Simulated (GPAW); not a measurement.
## Li2S in GPAW: the effect of target pressure

Crystal: Li2S.

```
S Li
1.0
     0.00000    2.84450    2.84450
     2.84450    0.00000    2.84450
     2.84450    2.84450    0.00000
S Li
1 2
Direct
  0.00000 0.00000 0.00000
  0.75000 0.75000 0.75000
  0.25000 0.25000 0.25000
```

Alike in all runs:

* Program: GPAW 26.7.0
* Task: relaxation of cell and atoms
* Functional: PBEsol
* Potentials or basis: PAW data sets generated in the run's folder for this functional
* Cutoff: 800 eV
* Basis: pw
* k mesh: 8 × 8 × 8
* Occupations: fermi-dirac, width 0.05 eV
* Spin: no spin polarisation

Each run relaxes the cell or the atoms first.

```tsv
target pressure	target pressure	relaxed volume (Å³/atom)	gap on the mesh (eV)
0 GPa	-	?	?
2 GPa	2 GPa	14.45	3.16
5 GPa	5 GPa	13.73	3.11
10 GPa	10 GPa	12.80	3.03
20 GPa	20 GPa	11.48	2.86
30 GPa	30 GPa	10.62	2.70
```

What does the run with target pressure 0 GPa give?

Relaxed volume 15.13 Å³/atom; gap on the mesh 3.20 eV.

Worked out: In Murnaghan's law V^(-B') rises as a straight line in P. The other rows fit best with B' = 3.2, V0 = 15.05 Å³/atom and B0 = 47 GPa, which gives 15.05 Å³/atom at 0 GPa, against the run's 15.13. A straight line through the other rows of the gap on the mesh, of slope -0.0165 eV per GPa, extrapolates to 3.19 eV, against the run's 3.20.

Caveats: the real-space grid changes only in steps as the cell moves; the volume moved by over 15 % at a fixed basis, so the end points are rough (some runs).

A k mesh can miss the band edges.

Cost: 6 timed runs behind this (PBEsol cell relaxation; inputs of 3 atoms) took 42 to 62 s of wall time each (median 55 s), on one thread of Arm Neoverse V2. The hosts were shared with other jobs.
